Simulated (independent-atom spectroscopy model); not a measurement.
Simulated: refractive index n = 1 − δ + i β from Henke atomic scattering factors, independent atoms; the tables cover 30 eV to 30 keV.

The intended calculation: LaSi₂Rh₂, density 7.568 g/cm³, photon energy 4510.8 eV.

Q: The run returned δ = 6.405e-02 and β = 1.012e-02. What was wrong with the input?

A: The density was typed in kg/m³, 1000 times too large, and δ and β scale with it. The sound input gives δ = 6.405e-05 and β = 1.012e-05. The typed input was:

```yaml
formula: LaSi2Rh2
density: 7568   # g/cm3
photon_energy: 4510.8   # eV
```
